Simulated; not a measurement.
LuAs under changes of volume

One of the cells (22.863 Å³/atom); the others are scaled copies at fixed shape and fractional positions:

```
Lu As
1.0
     0.00000    2.83819    2.83819
     2.83819    0.00000    2.83819
     2.83819    2.83819    0.00000
Lu As
1 1
Direct
  0.50000 0.50000 0.50000
  0.00000 0.00000 0.00000
```

The cell is a database's computed one.

| Quantity | Value |
| --- | --- |
| Program | unnamed code |
| Functional | r2SCAN |
| Potentials or basis | all-electron LAPW, scalar-relativistic |
| Cutoff | 244 eV (chosen from the basis error) |
| Basis error allowed | 0.001 eV/atom |
| k mesh | 8 × 8 × 8 |
| Occupations | fermi-dirac, width 0.05 eV |
| Spin | no spin polarisation |

```csv
volume (Å³/atom),energy over the lowest point (meV/atom),pressure (GPa)
21.491,23.90,5.9
21.948,10.33,3.7
22.405,2.55,1.8
22.863,0.00,0.0
23.320,2.27,-1.6
23.777,?,?
24.234,19.73,-4.5
```

Problem. What does the run at 23.777 Å³/atom give?

Solution. Energy over the lowest point 8.97 meV/atom; pressure -3.1 GPa.

Worked out: A Birch-Murnaghan fit of order 3 (a polynomial in V^(-2/3)) to the other rows has its minimum at 22.87 Å³/atom with B0 = V·E''(V) = 84 GPa and B' = 3.4. It gives 8.98 meV/atom at 23.777 Å³/atom, against the run's 8.97, and -dE/dV = -3.1 GPa, against -3.1.

Energies are extrapolated to zero smearing.

The runs don't all hold the same shells in valence.

Run times: 7 timed runs behind this (r2SCAN single point; inputs of 2 atoms) took 5.5 to 6.2 s of wall time each (median 5.6 s), on one thread of AMD EPYC 9R45 (Zen 5). Launch command: `dft run input.yaml --threads 1 --pin off --max-ram 3072MiB --backend cpu --events-out ev --progress --plain --runs-dir out`. The hosts were shared, so the times are rough. The program was a development build.
